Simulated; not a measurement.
**Property card for CuF$_{2}$**

Computed with DFT PBE+U+D3(BJ), scalar-relativistic, plane waves, PAW.

Plane waves to 420 eV, a k mesh through Γ of 10×6×6 on the computed 6-atom cell and Gaussian smearing (0.02 eV); U_eff Cu 4.00 eV on the d shells (Löwdin-orthogonalised atomic orbitals); collinear spin from starting moments 0.85 0.85 0.11 0.11 0.11 0.11 μB.

The structure is relaxed at this level of theory with its symmetry kept. Whether it is the stable form of this composition wasn't checked.

```yaml
crystal:
  lattice:
    - [3.38574, 0.00000, 0.05014]
    - [0.00000, 4.54987, 0.00000]
    - [-2.76514, 0.00000, 4.58410]
  atoms:
    - { symbol: Cu, position: [0.00000, 0.00000, 0.00000] }
    - { symbol: Cu, position: [0.00000, 0.50000, 0.50000] }
    - { symbol: F, position: [0.25483, 0.30607, 0.28829] }
    - { symbol: F, position: [0.74517, 0.80607, 0.21171] }
    - { symbol: F, position: [0.74517, 0.69393, 0.71171] }
    - { symbol: F, position: [0.25483, 0.19393, 0.78829] }
```

* Space group: P2_1/c (No. 14)
* Volume per atom: 80.1 bohr³
* Kohn–Sham band gap: 1.61 eV, indirect from Y2 to (0.271, 0.000, -0.125)
* Löwdin character of the top 1 eV of the valence band: F 2p 60 %, Cu 3d 39 %
* Löwdin character of the lowest 1 eV of the conduction band: Cu 3d 75 %, F 2p 22 %
* Electron masses at the edge by Cartesian direction of the standard setting (m_e; degenerate bands sorted by energy; no spin-orbit coupling): x: 4.3; y: 1.7; z: 1.9
* Hole masses at the edge by Cartesian direction of the standard setting (m_e; degenerate bands sorted by energy; no spin-orbit coupling): x: 3.7; y: 1.5; z: 0.92
* Bader charges (e): Cu (2 in the cell) 1.38, F (4 in the cell) -0.69
* Total moment: 2.00 μB per cell
* Site moments (μB; atoms counted from 1 over the whole cell): Cu (atom 1) 0.77, Cu (atom 2) 0.77, F (atom 3) 0.10, F (atom 4) 0.10, F (atom 5) 0.10, F (atom 6) 0.10

The state reached may not be the lowest one.

Only this magnetic start was tried.

Time and hardware: 3 of the runs behind this (inputs of 6 atoms) took 35 s to 2.4 min of wall time each, on one thread (processor not recorded). The program was a development build.
